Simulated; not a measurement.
The system is AgCl (Chlorargyrite).

```xyz
2
Lattice="0.0000 2.7350 2.7350 2.7350 0.0000 2.7350 2.7350 2.7350 0.0000" Properties=species:S:1:pos:R:3 pbc="T T T"
Ag    0.0000    0.0000    0.0000
Cl    2.7350    2.7350    2.7350
```

Base run:

* Program: an electronic-structure code
* Functional: r2SCAN
* Potentials or basis: all-electron LAPW, scalar-relativistic
* Cutoff: 217 eV (chosen from the basis error)
* Basis error allowed: 0.001 eV/atom
* k mesh: 8 × 8 × 8
* Occupations: fermi-dirac, width 0.05 eV
* Spin: no spin polarisation

Its results: band gap on the k mesh 1.48 eV, indirect (least direct gap 3.90 eV); pressure 2.3 GPa.

Question: The run is repeated on the same cell with these changes: functional from r2SCAN to LDA. What comes out?

Answer: Band gap on the k mesh 0.61 eV, indirect (least direct gap 3.09 eV); pressure -3.8 GPa.

r2SCAN gives the wider gap, since meta-GGAs in the generalised Kohn-Sham scheme recover part of the derivative discontinuity.

Wall-clock times with 2 atoms in the input: LDA band structure, 7.2 s; r2SCAN band structure, 9.9 s. They ran on one thread of Arm Neoverse V2. This isn't a like-for-like benchmark. The hosts were shared, so the times are rough. The program was a development build.
